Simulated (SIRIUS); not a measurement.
# SiO2 in SIRIUS: the effect of functional

SiO2:

```
CELL_PARAMETERS angstrom
5.06907 0.00000 0.00000
-2.53454 4.38995 0.00000
0.00000 0.00000 8.55849
ATOMIC_POSITIONS crystal
Si 0.33333 0.66667 0.43713
Si 0.33333 0.66667 0.06287
Si 0.66667 0.33333 0.56287
Si 0.66667 0.33333 0.93713
O 0.42126 0.00000 0.00000
O 0.33333 0.66667 0.25000
O 0.66667 0.33333 0.75000
O 0.00000 0.57874 0.50000
O 0.57874 0.57874 0.00000
O 0.57874 0.00000 0.50000
O 0.42126 0.42126 0.50000
O 0.00000 0.42126 0.00000
```

The cell comes from a database or a generator and needn't be the stable form of this composition.

Alike in all runs:

| Quantity | Value |
| --- | --- |
| Program | SIRIUS 7.12.0 |
| Task | single point |
| Potentials or basis | PseudoDojo 0.4.1 PBE standard (scalar relativistic) |
| Cutoff | 1152 eV |
| Density cutoff | 4606 eV |
| k mesh | 3 × 3 × 2 |
| Occupations | fermi-dirac, width 0.05 eV |
| Spin | no spin polarisation |

| functional | gap on the mesh (eV) | pressure (GPa) | largest force (eV/Å) |
| --- | --- | --- | --- |
| LDA | 5.34 | 1.8 | 0.16 |
| PBEsol | 5.65 | 2.5 | 0.18 |
| RPBE | ? | ? | ? |
| revPBE | 5.90 | 4.4 | 0.24 |
| BLYP | 5.65 | 5.9 | 0.31 |
| PW91 | 5.72 | 3.6 | 0.23 |
| AM05 | 5.79 | 2.8 | 0.17 |
| WC | 5.77 | 2.7 | 0.17 |
| BP86 | 5.78 | 4.0 | 0.23 |
| RGE2 | 5.83 | 3.2 | 0.19 |

Question: What does the run with functional RPBE give?

Answer: gap on the mesh 5.82 eV; pressure 4.5 GPa; largest force 0.25 eV/Å.

Caveats: all runs use coarse meshes; the potentials were made for another functional, which shifts forces and pressure.

Runs at the PBE level aren't shown here.

Run times: 10 timed runs behind this (inputs of 12 atoms) took 36 to 49 s of wall time each (median 43 s), on 4 threads of Intel Xeon 6975P-C (Granite Rapids). Of these: RPBE single point, 36 s; BLYP single point, 40 s; revPBE single point, 43 s; AM05 single point, 43 s; RGE2 single point, 46 s; PBEsol single point, 49 s. The times give a sense of scale, and aren't a controlled comparison. The hosts were shared, so the times are rough.
